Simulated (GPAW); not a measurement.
**LiPd in GPAW: convergence with bands over the usual count**

The system is LiPd.

```
Pd Li
1.0
     2.76730    0.00000    0.00000
    -1.38365    2.39655    0.00000
     0.00000    0.00000    4.13060
Pd Li
1 1
Cartesian
  0.0000 1.5977 2.0653
  0.0000 0.0000 0.0000
```

```yaml
Program: GPAW 26.7.0
Task: convergence study
Functional: LDA
Potentials_or_basis: the program's PAW data sets (release 1.2.1) made for this functional
Cutoff: 800 eV
Basis: pw
k_mesh: 8 × 8 × 5
Occupations: fermi-dirac, width 0.05 eV
Spin: no spin polarisation
```

These are the settings of the first run; the series varies bands over the usual count, with any setting tied to it.

Hardware: 1 thread of Arm Neoverse V1, with other jobs on the host.

```
bands over the usual count  energy less the tightest run, at zero smearing (meV/atom)  SCF cycles  CPU time (s)  peak memory (GiB)
                      0.72                                                       0.00          11            13               0.15
                       0.8                                                       0.00          11            14               0.15
                       0.9                                                       0.00          11            15               0.15
                         1                                                       0.00          11            16               0.15
                       1.3                                                       0.00          11            20               0.16
                       1.7                                                       0.00          11            26               0.16
                       2.5                                                       0.00          11            38               0.17
```

Against the tightest run, the energy stays within 1 meV/atom from 0.72 on. The tightest run that finished is the yardstick and may itself not be fully converged.
